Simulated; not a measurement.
# FeP: the cost of one run

Computed with an electronic-structure code (DFT at more than one level, as each input shows, unless a step's input says otherwise).

## (1) The system as given

Symmetry: Pnma, No. 62, orthorhombic system. The conventional cell has a = 5.187 Å, b = 3.093 Å, c = 5.793 Å, α = 90.00°, β = 90.00°, γ = 90.00°. Fe (site symmetry m) has 6 P at 2.26 to 2.35 Å as nearest neighbours. P (site symmetry m) has 6 Fe at 2.26 to 2.35 Å as nearest neighbours.

Structure file:

```cif
data_structure
_symmetry_space_group_name_H-M 'Pnma'
_symmetry_Int_Tables_number 62
_cell_length_a 5.1870
_cell_length_b 3.0930
_cell_length_c 5.7930
_cell_angle_alpha 90.000
_cell_angle_beta 90.000
_cell_angle_gamma 90.000
_cell_volume 92.94
loop_
_atom_site_label
_atom_site_type_symbol
_atom_site_symmetry_multiplicity
_atom_site_Wyckoff_symbol
_atom_site_fract_x
_atom_site_fract_y
_atom_site_fract_z
_atom_site_occupancy
Fe1 Fe 4 c 0.99500 0.75000 0.20000 1
P1 P 4 c 0.81000 0.75000 0.57000 1
```

## (2) Relax cell and atoms

File input.yaml:

```yaml
crystal:
  lattice:
    - [5.187, 0.0, 0.0]
    - [0.0, 3.093, 0.0]
    - [0.0, 0.0, 5.793]
  atoms:
    - { symbol: Fe, position: [0.995, 0.75, 0.2], spin: 2.5 }
    - { symbol: Fe, position: [0.005, 0.25, 0.8], spin: 2.5 }
    - { symbol: Fe, position: [0.505, 0.25, 0.7], spin: 2.5 }
    - { symbol: Fe, position: [0.495, 0.75, 0.3], spin: 2.5 }
    - { symbol: P, position: [0.81, 0.75, 0.57] }
    - { symbol: P, position: [0.19, 0.25, 0.43] }
    - { symbol: P, position: [0.69, 0.25, 0.07] }
    - { symbol: P, position: [0.31, 0.75, 0.93] }
basis:
  ecutwfc: 420
  ecutrho_ratio: 4
kpoints:
  mp_grid: { grid: [4, 6, 4] }
hamiltonian:
  xc: pbe
scf:
  occupations: { method: gaussian, width: 0.05 }
output:
  forces: true
  stress: true
  eigenvalues: true
  populations: true
magnetization:
  spin_polarized: true
relax:
  f_tol: 0.03
  max_steps: 60
  cell: { stress_tol: 0.3 }
```

Started as:

```
> dft run input.yaml --threads 4 --pin off --max-ram 10240MiB --backend cpu --events-out ev --progress --plain --runs-dir out
```

**Question.** How long does this run take on 4 threads of Arm Neoverse V1, shared host, and how much memory does it need?

About 57 s, with a peak of 0.65 GiB.
